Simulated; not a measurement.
**Si: a jump of Li**

All numbers below come from DFT PBEsol, scalar-relativistic, plane waves, PAW. Settings: 420 eV cutoff, 3×3×3 k-mesh, Gaussian smearing of 0.02 eV, no spin polarisation.

Host crystal, relaxed:

```
CELL_PARAMETERS angstrom
0.00000 2.71692 2.71692
2.71692 0.00000 2.71692
2.71692 2.71692 0.00000
ATOMIC_POSITIONS crystal
Si 0.75000 0.75000 0.75000
Si 0.50000 0.50000 0.50000
```

In a supercell of 16 host sites with charge +1, interstitial Li hops to an equivalent place, moving 2.34 Å between the relaxed ends. Climbing-image nudged elastic band at fixed cell with images 0 (start) to 4 (end), the path measured over all atoms, converged to 0.05 eV/Å; the order of the saddle wasn't checked, and the small cell leaves errors of about a tenth of an eV.

Supercell rows in host cell vectors: 0 -2 2; 0 0 2; -2 0 2. Li was set at (0.000, 0.000, 0.000) of the host cell.

At the relaxed start Li has 4 Si at 2.40 Å, 6 Si at 2.74 Å.

(1) What barrier does the band give, and what surrounds the atom at the top?

Answers

(1) 0.58 eV at image 2, where Li has 6 Si at 2.35 Å.

Cost: 1 run of about 8.9 core-minutes, on Arm Neoverse N1 (shared hosts).